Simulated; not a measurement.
**TiRu: a relaxation**

Wanted: a converged relaxation for TiRu, and a check of what comes out. The structure is shown as the input types it.

Method: DFT, LDA, PAW with the program's default frozen-core files, scalar-relativistic.

### Step 1. The starting structure

Symmetry: Pm-3m, No. 221, cubic system. Conventional cell: a = 3.067 Å, b = 3.067 Å, c = 3.067 Å, α = 90.00°, β = 90.00°, γ = 90.00°. Around Ti (site symmetry m-3m) lie 8 Ru at 2.66 Å. Around Ru (site symmetry m-3m) lie 8 Ti at 2.66 Å.

Structure file:

```
Ti Ru
1.0
     3.06700    0.00000    0.00000
     0.00000    3.06700    0.00000
     0.00000    0.00000    3.06700
Ti Ru
1 1
Direct
  0.50000 0.50000 0.50000
  0.00000 0.00000 0.00000
```

### Step 2. Input and run

File input.yaml:

```yaml
crystal:
  lattice:
    - [3.067, 0.0, 0.0]
    - [0.0, 3.067, 0.0]
    - [0.0, 0.0, 3.067]
  atoms:
    - { symbol: Ti, position: [0.5, 0.5, 0.5] }
    - { symbol: Ru, position: [0.0, 0.0, 0.0] }
kpoints:
  mp_grid: { grid: [13, 13, 13] }
scf:
  occupations: { method: fermi_dirac, width: 0.05 }
  max_iter: 50
hamiltonian:
  xc: lda
  pseudopotentials: { kind: paw }
output:
  forces: true
  stress: true
relax:
  f_tol: 0.005
  max_steps: 50
  cell: {}
magnetization:
  spin_polarized: true
  initial_magnetization: 40
```

Launch:

```bash
$ dft run input.yaml --threads 1 --pin off --max-ram 2048MiB --backend cpu --events-out ev --progress --plain --runs-dir out
```

What happens when this is run?

The program finished normally, with warnings (given moment on shells, seeded moment not kept). Its log warns: «where an SCF of this run starts from atoms to list the orders of its open shells, Ti (site 0, from 0) starts with 2.00 μB on its 3d shell ...»

The suspect setting: magnetization.spin_polarized is true; magnetization.initial_magnetization is 40. The risk: unrealistic starting moment. The run ends with a total moment of 0.00 μB. The run converged, but that does not make its result sound.

To check: delete magnetization.spin_polarized and magnetization.initial_magnetization (the default then holds).

Timing: of two timed runs behind this (inputs of 2 atoms), the shorter took 8.7 s of wall time and the longer 38 s, on one thread of Intel Xeon Platinum 8488C (Sapphire Rapids). The hosts were shared, so the times are rough. The program was a development build.
